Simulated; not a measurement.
Level of theory: DFT PBE, scalar-relativistic, plane waves, PAW.

Settings: cutoff 420 eV, Γ-centred mesh 18×18×6 on the computed 4-atom cell, Gaussian smearing of 0.10 eV; no spin polarisation.

Structure with the computed forces (eV/Å) in the last three columns:

```xyz
4
Lattice="2.8576 0.0000 0.0000 -1.4288 2.4747 0.0000 0.0000 0.0000 8.4130" Properties=species:S:1:pos:R:3:forces:R:3 pbc="T T T" pressure_GPa=-5.13
Cu    0.0000    0.0000    4.2065    0.0000    0.0000    0.0000
Cu    1.4288    0.8249    6.0292    0.0000    0.0000    0.8990
Cu    1.4288    0.8249    2.3838    0.0000    0.0000   -0.8990
Ge    0.0000    0.0000    0.0000    0.0000    0.0000    0.0000
```

Stress tensor (GPa, compression positive):

```
-6.65  0.00  0.00
 0.00 -6.65  0.00
 0.00  0.00 -2.08
```

Timing: the PBE single point behind this (4 atoms in its input) took 20 s of wall time on one thread (processor not recorded). The program was a development build.
